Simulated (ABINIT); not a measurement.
The system is HfSeS.

```
CELL_PARAMETERS angstrom
3.70204 0.00000 0.00000
-1.85102 3.20606 0.00000
0.00000 0.00000 6.28316
ATOMIC_POSITIONS crystal
Hf 0.00000 0.00000 0.98812
Se 0.33333 0.66667 0.24248
S 0.66667 0.33333 0.76939
```

The cell comes from a database or a generator and needn't be the stable form of this composition.

Base run:

* Program: ABINIT 10.8.3 (patched build)
* Functional: r2SCAN
* Potentials or basis: JTH PAW PBE v2.0
* Cutoff: 653 eV
* k mesh: 8 × 8 × 5
* Occupations: fermi-dirac, width 0.05 eV
* Spin: no spin polarisation

Its results: band gap on the k mesh 1.15 eV, indirect (least direct gap 1.97 eV); pressure 0.4 GPa; largest force 0.049 eV/Å.

Question: The run is repeated on the same cell with these changes: functional from r2SCAN to LDA. What comes out?

Answer: Band gap on the k mesh 0.68 eV, indirect (least direct gap 1.49 eV); pressure -3.9 GPa; largest force 0.242 eV/Å.

r2SCAN gives the wider gap, since meta-GGAs in the generalised Kohn-Sham scheme recover part of the derivative discontinuity.

Caveats: the PAW data sets were made with another functional, which shifts forces and pressure a little; spin-orbit coupling is left out, which moves the levels of the heavy elements.

Wall-clock times with 3 atoms in the input: LDA band structure, 2 min; r2SCAN band structure, 6.4 min. They ran on one thread of Arm Neoverse V2. Launch command: `abinit run.abi > log 2>&1`. This isn't a like-for-like benchmark. The hosts were shared, so the times are rough.
